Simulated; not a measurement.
Relaxing GaIr

Theory: DFT PBE, scalar-relativistic, plane waves, PAW. (420 eV cutoff, 14×14×14 k-mesh, Gaussian smearing of 0.10 eV, no spin polarisation)

What was changed: relaxed at 15 GPa.

Spin–orbit coupling is left out, which can shift energies with elements as heavy as these.

Other phases may be more stable at this pressure.

Input:

```yaml
crystal:
  lattice:
    - [2.9950386952, 0.0, 0.0]
    - [0.0, 2.9950386952, 0.0]
    - [0.0, 0.0, 2.9950386952]
  atoms:
    - { symbol: Ga, position: [0.0, 0.0, 0.0] }
    - { symbol: Ir, position: [0.5, 0.5, 0.5] }
basis:
  ecutwfc: 420
kpoints:
  mp_grid: { grid: [14, 14, 14] }
hamiltonian:
  xc: pbe
scf:
  occupations: { method: gaussian, width: 0.1 }
output:
  forces: true
  stress: true
  eigenvalues: true
relax:
  adjacent_minimum: "off"
  f_tol: 0.008
  max_steps: 50
  cell: { stress_tol: 0.08, p_target: 15.0 }
```

F is the free energy. Steps run on the plane waves of an earlier cell, but the last one, and at times one on the way, on a freshly chosen basis, so a repeated geometry can differ a little in energy. The relaxation lowers the enthalpy F + PV at the target pressure, so F itself can rise.

Steps:

| step | F − F(1) (eV) | largest force component (eV/Å) | V (Å³/atom) | P (GPa) |
| --- | --- | --- | --- | --- |
| 1 | 0.0000 | 0.000 | 13.433 | 15.43 |
| 2 | -0.0064 | 0.000 | 13.468 | 14.69 |
| 3 | -0.0037 | 0.000 | 13.453 | 15.00 |
| 4 | -0.0038 | 0.000 | 13.453 | 15.00 |

Relaxed structure:

```
CELL_PARAMETERS angstrom
2.99651 0.00000 0.00000
0.00000 2.99651 0.00000
0.00000 0.00000 2.99651
ATOMIC_POSITIONS crystal
Ga 0.00000 0.00000 0.00000
Ir 0.50000 0.50000 0.50000
```

The structure is cubic, space group Pm-3m (No. 221). Conventional cell: a = 2.997 Å, b = 2.997 Å, c = 2.997 Å, α = 90.00°, β = 90.00°, γ = 90.00°. Around Ga (site symmetry m-3m) lie 8 Ir at 2.60 Å. Around Ir (site symmetry m-3m) lie 8 Ga at 2.60 Å.

The run converged. The run took roughly 18 core-seconds.